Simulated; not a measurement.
# ThGeO4 (zircon structure)

**What was measured.** A cell as deposited of tetragonal ThGeO4 (space group I4_1/amd), temperature not stated, from the Crystallography Open Database (1986, doi:10.1016/0022-5088(86)90481-9), has a, c = 7.230, 6.539 Å and 14.24 Å³/atom.

Level of theory: DFT, PBE, scalar-relativistic, no spin polarisation; plane waves to 420 eV with PAW datasets, Γ-centred 4×4×4 mesh, 0.05 eV Gaussian smearing; PAW files: the program's generated set soft_2.

```cif
data_structure
_symmetry_space_group_name_H-M 'P 1'
_symmetry_Int_Tables_number 1
_cell_length_a 6.1305
_cell_length_b 6.1305
_cell_length_c 6.1305
_cell_angle_alpha 106.829
_cell_angle_beta 106.829
_cell_angle_gamma 114.895
_cell_volume 176.16
loop_
_atom_site_label
_atom_site_type_symbol
_atom_site_fract_x
_atom_site_fract_y
_atom_site_fract_z
_atom_site_occupancy
Ge1 Ge 0.50000 0.50000 0.00000 1
Ge2 Ge 0.25000 0.75000 0.50000 1
Th1 Th 0.75000 0.25000 0.50000 1
Th2 Th 0.00000 0.00000 0.00000 1
O1 O 0.13880 0.32088 0.81793 1
O2 O 0.61120 0.92912 0.68207 1
O3 O 0.24705 0.92912 0.31793 1
O4 O 0.50295 0.32088 0.18207 1
O5 O 0.67912 0.86120 0.18207 1
O6 O 0.07088 0.75295 0.68207 1
O7 O 0.07088 0.38880 0.31793 1
O8 O 0.67912 0.49705 0.81793 1
```

The start was a prototype's sites filled with these elements; the Crystallography Open Database holds the compound in this structure.

The geometry was relaxed with PBE and stays fixed; the gap of the first row includes a band path, the others are on their meshes. A negative pressure means that the level wants a smaller cell.

| level | k-mesh | gap (eV) | P (GPa) | f electrons (Löwdin) | rough cost (core-min) |
| --- | --- | --- | --- | --- | --- |
| PBE | 4×4×4 | 3.88 | 0.0 | 0.67 | – |
| PBE with spin–orbit coupling | 4×4×4 | 3.81 | -0.1 | 0.66 | 2.9 |
| PBEsol | 4×4×4 | 3.77 | -4.9 | 0.68 | 0.4 |
| LDA | 4×4×4 | 3.71 | -8.9 | 0.68 | 0.4 |

(1) Give the gap and the pressure for r²SCAN (4×4×4, 500 eV).

Answer:

(1) Gap 4.48 eV, pressure -3.9 GPa; cost roughly 50 core-seconds.

**Reading the ladder.**

To first order a pressure P at this geometry moves the equilibrium volume by ΔV/V ≈ P/B0, with B0 = 149 GPa from PBE's equation of state: r²SCAN −3.87/148.8 = −2.6 %, about 14.3 Å³/atom; PBEsol −4.90/148.8 = −3.3 %, about 14.2 Å³/atom; LDA −8.88/148.8 = −6.0 %, about 13.8 Å³/atom (from 14.68). These are estimates, not relaxations.

The database's cell has 14.24 Å³/atom; among these estimates PBEsol comes closest, with r²SCAN about as close.

The pressures rise from LDA over PBEsol to PBE. The gradient terms favour an uneven density and so weaken the binding; PBEsol's are smaller than PBE's, and LDA has none.

Spin–orbit coupling narrows the gap on the mesh by 0.07 eV: it mixes and splits the levels near the band edges, and the outer parts move into the gap.

**Against experiment.** PBE gives 7.308, 6.597 Å and 14.68 Å³/atom, +3.1 % in volume (+1.0 % in length) from the database's cell. PBE usually overestimates volumes by a few per cent. Spin–orbit coupling, left out, also moves the volume of such heavy elements' compounds.

Kohn–Sham gaps of semilocal functionals lie under measured ones, often by a third or more.

Pressures are a third of the stress tensor's trace; costs are rough, on shared cores.
